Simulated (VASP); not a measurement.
# SiO2 (Quartz) (P3_121) in VASP: further runs

The runs below take SiO2 (Quartz) through relaxation of cell and atoms, relaxation of shape and atoms at fixed volume, with PBEsol.

Program: VASP 6.6.1. These are calculated values, not measurements. Logs are shortened: lines on timing, memory, paths and dates and some standing lists are left out, and cuts for length are marked.

## Step 1: The structure

It takes space group P3_121 (No. 152, trigonal). The conventional cell has a = 4.949 Å, b = 4.949 Å, c = 5.445 Å, α = 90.00°, β = 90.00°, γ = 120.00°. Around Si (site symmetry 2) lie 4 O at 1.62 Å. O (site symmetry 1) is surrounded by 2 Si at 1.62 Å.

## Step 2: Relaxation of cell and atoms, PBEsol

File INCAR:

```
SYSTEM = SiO2
PREC     = Accurate       ! precision mode
ENCUT    = 600            ! plane-wave cutoff, eV
EDIFF    = 1E-7           ! SCF threshold, eV
ISMEAR   = 0              ! smearing method
SIGMA    = 0.03           ! smearing width, eV
LREAL    = .False.        ! projectors in reciprocal space
LASPH    = .True.         ! aspherical terms in the spheres
NELM     = 80             ! most SCF steps
ALGO     = Normal         ! electronic algorithm
ISIF     = 3              ! what is computed and relaxed
LWAVE    = .False.        ! write WAVECAR
LCHARG   = .False.        ! write CHGCAR
GGA      = PS             ! functional
IBRION   = 2              ! ionic algorithm
NSW      = 90             ! ionic steps
EDIFFG   = -0.005         ! ionic threshold
KPAR     = 4
```

File KPOINTS:

```
Automatic mesh
0
Gamma
  6 6 5
  0 0 0
```

File POSCAR:

```
SiO2                                    
1.0
    4.9492615053     -0.0000000000     -0.0000000000
   -2.4746307526      4.2861861935      0.0000000000
    0.0000000000     -0.0000000000      5.4445955816
  Si              O             
     3     6
Direct
     0.5302024311893215    0.0000000000000000    0.3333333332999970
     0.0000000000000000    0.5302024311893215    0.6666666667000030
     0.4697975688106786    0.4697975688106786    0.0000000000000000
     0.1450747731677078    0.4128081044749498    0.8815117623100620
     0.5871918955250506    0.7322666686927581    0.2148450956100592
     0.2677333313072417    0.8549252268322921    0.5481784290100650
     0.4128081044749496    0.1450747731677079    0.1184882376899378
     0.7322666686927580    0.5871918955250502    0.7851549043899410
     0.8549252268322924    0.2677333313072419    0.4518215709899349
```

Potentials or basis: VASP PAW PBE potentials, release 64 (Si, O).

The run is started by

```console
> cat potpaw_PBE.64/Si/POTCAR potpaw_PBE.64/O/POTCAR > POTCAR
> mpirun -np 4 vasp_std > vasp.out
```

OUTCAR:

```text
SYSTEM = SiO2
   PREC = Accurate
   ENCUT = 600
   EDIFF = 1E-7
   ISMEAR = 0
   LREAL = .False.
   LASPH = .True.
   NELM = 80
   ISIF = 3
   GGA = PS
   IBRION = 2
   NSW = 90
   EDIFFG = -0.005

 ion  position               nearest neighbor table
   1  0.530  0.000  0.333-   5 1.62   9 1.62   7 1.62   6 1.62   3 3.08   3 3.08   2 3.08   2 3.08

   2  0.000  0.530  0.667-   6 1.62   8 1.62   4 1.62   9 1.62   3 3.08   3 3.08   1 3.08   1 3.08

   3  0.470  0.470  0.000-   7 1.62   4 1.62   5 1.62   8 1.62   1 3.08   1 3.08   2 3.08   2 3.08

   4  0.145  0.413  0.882-   3 1.62   2 1.62
   5  0.587  0.732  0.215-   1 1.62   3 1.62
   6  0.268  0.855  0.548-   2 1.62   1 1.62
   7  0.413  0.145  0.118-   3 1.62   1 1.62
   8  0.732  0.587  0.785-   2 1.62   3 1.62
   9  0.855  0.268  0.452-   1 1.62   2 1.62

  LATTYP: Found a hexagonal cell.
 ALAT       =     4.9492615053
 C/A-ratio  =     1.1000824215

  Lattice vectors:

 A1 = (   4.9492615053,   0.0000000000,   0.0000000000)
 A2 = (  -2.4746307526,   4.2861861935,   0.0000000000)
 A3 = (   0.0000000000,   0.0000000000,   5.4445955816)

Analysis of symmetry for initial positions (statically):
=====================================================================
 Subroutine PRICEL returns:
 Original cell was already a primitive cell.

 Routine SETGRP: Setting up the symmetry group for a
 hexagonal supercell.

 Subroutine GETGRP returns: Found  6 space group operations
 (whereof  2 operations were pure point group operations)
 out of a pool of 24 trial point group operations.

The static configuration has the point symmetry C_2 .
 The point group associated with its full space group is D_3 .

Analysis of symmetry for dynamics (positions and initial velocities):
=====================================================================
 Subroutine PRICEL returns:
 Original cell was already a primitive cell.

 Routine SETGRP: Setting up the symmetry group for a
 hexagonal supercell.

 Subroutine GETGRP returns: Found  6 space group operations
 (whereof  2 operations were pure point group operations)
 out of a pool of 24 trial point group operations.

The dynamic configuration has the point symmetry C_2 .
 The point group associated with its full space group is D_3 .

 Subroutine INISYM returns: Found  6 space group operations
 (whereof  2 operations are pure point group operations),
 and found     1 'primitive' translations

----------------------------------------------------------------------------------------

                                     Primitive cell

  volume of cell :     115.4987

  direct lattice vectors                    reciprocal lattice vectors
     4.949261505  0.000000000  0.000000000     0.202050346  0.116653822  0.000000000
    -2.474630753  4.286186193  0.000000000     0.000000000  0.233307643  0.000000000
     0.000000000  0.000000000  5.444595582     0.000000000  0.000000000  0.183668371

  length of vectors
     4.949261505  4.949261505  5.444595582     0.233307643  0.233307643  0.183668371

  position of ions in fractional coordinates (direct lattice)
     0.530202431  0.000000000  0.333333333
     1.000000000  0.530202431  0.666666667
     0.469797569  0.469797569  0.000000000
     0.145074773  0.412808104  0.881511762
     0.587191896  0.732266669  0.214845096
     0.267733331  0.854925227  0.548178429
     0.412808104  0.145074773  0.118488238
     0.732266669  0.587191896  0.785154904
     0.854925227  0.267733331  0.451821571

  ion indices of the primitive-cell ions
   primitive index   ion index
                 1           1
                 2           2
                 3           3
                 4           4
                 5           5
                 6           6
                 7           7
                 8           8
                 9           9

----------------------------------------------------------------------------------------

 KPOINTS: Automatic mesh

Automatic generation of k-mesh.
 Grid dimensions read from file:
 generate k-points for:    6    6    5

 Generating k-lattice:

  Cartesian coordinates                     Fractional coordinates (reciprocal lattice)
     0.033675058  0.019442304  0.000000000     0.166666667  0.000000000  0.000000000
     0.000000000  0.038884607  0.000000000     0.000000000  0.166666667  0.000000000
     0.000000000  0.000000000  0.036733674     0.000000000  0.000000000  0.200000000

  Length of vectors
     0.038884607  0.038884607  0.036733674

  Shift w.r.t. Gamma in fractional coordinates (k-lattice)
     0.000000000  0.000000000  0.000000000

 Subroutine IBZKPT returns following result:
 ===========================================

 Found     27 irreducible k-points:

 Following reciprocal coordinates:
            Coordinates               Weight
  0.000000  0.000000  0.000000      1.000000
  0.166667 -0.000000  0.000000      6.000000
  0.333333  0.000000  0.000000      6.000000
  0.500000  0.000000  0.000000      3.000000
  0.166667  0.166667  0.000000      6.000000
  0.333333  0.166667  0.000000     12.000000
[... 16 lines left out ...]
  0.500000  0.000000  0.400000      6.000000
  0.166667  0.166667  0.400000     12.000000
 [... further k-points ...]
   k-points           NKPTS =     27   k-points in BZ     NKDIM =     27   number of bands    NBANDS=     29
   number of dos      NEDOS =    301   number of ions     NIONS =      9
   total plane-waves  NPLWV =  76800
   dimension x,y,z NGX =    40 NGY =   40 NGZ =   48
   dimension x,y,z NGXF=    80 NGYF=   80 NGZF=   96
   ions per type =               3   6
   NGX,Y,Z   is equivalent  to a cutoff of  13.44, 13.44, 14.66 a.u.
   NGXF,Y,Z  is equivalent  to a cutoff of  26.87, 26.87, 29.31 a.u.
 SYSTEM =  SiO2
   PREC   = accura    normal or accurate (medium, high low for compatibility)
   ISTART =      0    job   : 0-new  1-cont  2-samecut
   ICHARG =      2    charge: 1-file 2-atom 10-const
   ISPIN  =      1    spin polarized calculation?
   LNONCOLLINEAR =      F non collinear calculations
   LSORBIT =      F    spin-orbit coupling
   LASPH  =      T    aspherical Exc in radial PAW
   ENCUT  =  600.0 eV  44.10 Ry    6.64 a.u.   9.88  9.88 10.87*2*pi/ulx,y,z
   NELM   =     80;   NELMIN=  2; NELMDL= -5     # of ELM steps
   EDIFF  = 0.1E-06   stopping-criterion for ELM
   LREAL  =      F    real-space projection
   EDIFFG = -.5E-02   stopping-criterion for IOM
   NSW    =     90    number of steps for IOM
   IBRION =      2    ionic relax: 0-MD 1-quasi-New 2-CG
   NFREE  =      1    steps in history (QN), initial steepest desc. (CG)
   ISIF   =      3    stress and relaxation
   ISYM   =      2    0-nonsym 1-usesym 2-fastsym
   POTIM  = 0.5000    time-step for ionic-motion
   TEBEG  =    0.0;   TEEND  =   0.0 temperature during run
   PSTRESS=    0.0 pullay stress
   NELECT =      48.0000    total number of electrons
   NUPDOWN=      -1.0000    fix difference up-down
   EMIN   =  10.00;   EMAX   =-10.00  energy-range for DOS
   EFERMI =   0.00;   METHOD = LEGACY
   ISMEAR =     0;   SIGMA  =   0.03  broadening in eV -4-tet -1-fermi 0-gaus
   EFERMI_NEDOS =   21; number of points for ismear=-14 and -15
   IALGO  =     38    algorithm
   IMIX   =      4    mixing-type and parameters
     AMIX     =   0.40;   BMIX     =  1.00
     AMIX_MAG =   1.60;   BMIX_MAG =  1.00
  volume/ion in A,a.u.               =      12.83        86.60
  Fermi-wavevector in a.u.,A,eV,Ry     =   1.221695  2.308669 20.307230  1.492539
  Thomas-Fermi vector in A             =   2.356868
   LORBIT       =      0    0 simple, 1 ext, 2 COOP (PROOUT), +10 PAW based schemes
   GGA     = PS    functional components
   LHFCALC =     F    Hartree Fock is set to
   AEXX    =    0.0000 exact exchange contribution
   IVDW    =     0    specifies the selected vdW correction
   LEPSILON=     F    determine dielectric tensor
   LRPA    =     F    only Hartree local field effects (RPA)
 conjugate gradient relaxation of ions
 non-spin polarized calculation
 Gauss-broadening in eV      SIGMA  =   0.03
  energy-cutoff  :      600.00
  volume of cell :      115.50
 maximum number of plane-waves:      3876
   NGX = 19   NGY = 19   NGZ = 21

--------------------------------------- Ionic step        1  -------------------------------------------

 number of electron      48.0000005 magnetization

 Free energy of the ion-electron system (eV)
  ---------------------------------------------------
  ext. energy  EPLUGINS =         0.00000000
  ---------------------------------------------------
  free energy    TOTEN  =       -74.03008325 eV

  energy without entropy =      -74.03008325  energy(sigma->0) =      -74.03008325

------------------------ aborting loop because EDIFF is reached ----------------------------------------

  FORCE on cell =-STRESS in cart. coord.  units (eV):
  Direction    XX          YY          ZZ          XY          YZ          ZX
  --------------------------------------------------------------------------------------
  -------------------------------------------------------------------------------------
  Total        0.0037723      0.0037723     -0.0229188      0.0000000      0.0000000      0.0000000
  in kB        0.0523293      0.0523293     -0.3179253      0.0000000      0.0000000      0.0000000
  external PRESSURE =      -0.0710889 kB  Pullay stress =       0.0000000 kB
[... 71 lines left out ...]
  energy  without entropy=      -74.0300640240  energy(sigma->0) =      -74.03006402

--------------------------------------- Ionic step        3  -------------------------------------------

 number of electron      48.0000005 magnetization

 Free energy of the ion-electron system (eV)
  ---------------------------------------------------
  ext. energy  EPLUGINS =         0.00000000
  ---------------------------------------------------
  free energy    TOTEN  =       -74.03008824 eV

  energy without entropy =      -74.03008824  energy(sigma->0) =      -74.03008824

 E-fermi :   1.0185     XC(G=0):  -9.3370

 val. band max:        0.8549375968   @ k =   0.3333   0.3333   0.0000
 cond. band min:       6.5669952450   @ k =   0.0000   0.0000   0.0000
 fundamental gap:      5.7120576482
 Fermi energy:         1.0184660621

 k-point     1 :       0.0000    0.0000    0.0000
  band No.  band energies     occupation
      1     -18.4083      2.00000
      2     -16.9005      2.00000
      3     -16.9005      2.00000
      4     -16.2606      2.00000
      5     -16.2363      2.00000
      6     -16.2363      2.00000
[... 757 lines left out ...]
     28      10.3643      0.00000
     29      10.7500      0.00000

 [... further k-points ...]
[... 5 lines left out ...]
  --------------------------------------------------------------------------------------
  -------------------------------------------------------------------------------------
  Total       -0.0037854     -0.0037854     -0.0024003     -0.0000000      0.0000000      0.0000000
  in kB       -0.0525120     -0.0525120     -0.0332970     -0.0000000      0.0000000      0.0000000
  external PRESSURE =      -0.0461070 kB  Pullay stress =       0.0000000 kB
[... 24 lines left out ...]
  FREE ENERGIE OF THE ION-ELECTRON SYSTEM (eV)
  ---------------------------------------------------
  free  energy   TOTEN  =       -74.0300882406 eV

  energy  without entropy=      -74.0300882406  energy(sigma->0) =      -74.03008824

 reached required accuracy - stopping structural energy minimisation
```

It took 33 s on 4 MPI ranks of Intel Xeon 6975P-C (Granite Rapids), shared host; peak memory 0.3 GiB.

Results:

| Item | Value |
| --- | --- |
| Free energy | -74.0301 eV |
| Energy gained by relaxing | 0.0 meV/atom |
| Ionic steps | 3 |
| Pressure after relaxing | 0.0 GPa |
| Largest force after relaxing | 0.005 eV/Å |
| Band gap on the k mesh | 5.71 eV, indirect (least direct gap 6.02 eV) |

Forces in eV/Å, atoms in the order of the input:
```
Si   0.002  0.000  0.000
Si  -0.001  0.002  0.000
Si  -0.001 -0.002  0.000
O    0.002 -0.004  0.001
O    0.003  0.004  0.001
O   -0.005  0.001  0.001
O   -0.005 -0.001 -0.001
O    0.002  0.004 -0.001
O    0.003 -0.004 -0.001
```

Final structure:
```
Si O
1.0
     4.94929    0.00000    0.00000
    -2.47465    4.28621    0.00000
     0.00000    0.00000    5.44439
Si O
3 6
Direct
  0.53018 0.00000 0.33333
  0.00000 0.53018 0.66667
  0.46982 0.46982 0.00000
  0.14505 0.41279 0.88150
  0.58721 0.73226 0.21483
  0.26774 0.85495 0.54817
  0.41279 0.14505 0.11850
  0.73226 0.58721 0.78517
  0.85495 0.26774 0.45183
```

Levels at points of the mesh, in eV from the valence-band top:
| k point | band 21 | band 22 | band 23 | band 24 | band 25 | band 26 | band 27 | band 28 |
| --- | --- | --- | --- | --- | --- | --- | --- | --- |
| (0.00, 0.00, 0.00) | -1.00 | -0.69 | -0.31 | -0.31 | 5.71 | 9.03 | 9.03 | 9.49 |
| (0.50, 0.00, 0.00) | -1.02 | -0.76 | -0.27 | -0.04 | 7.94 | 8.71 | 9.39 | 9.42 |

Caveat: the PAW data sets were made with another functional, which shifts forces and pressure a little; an odd mesh through Γ misses points on the zone boundary, where band edges often lie.

(Part 1 of 3 ends here.)
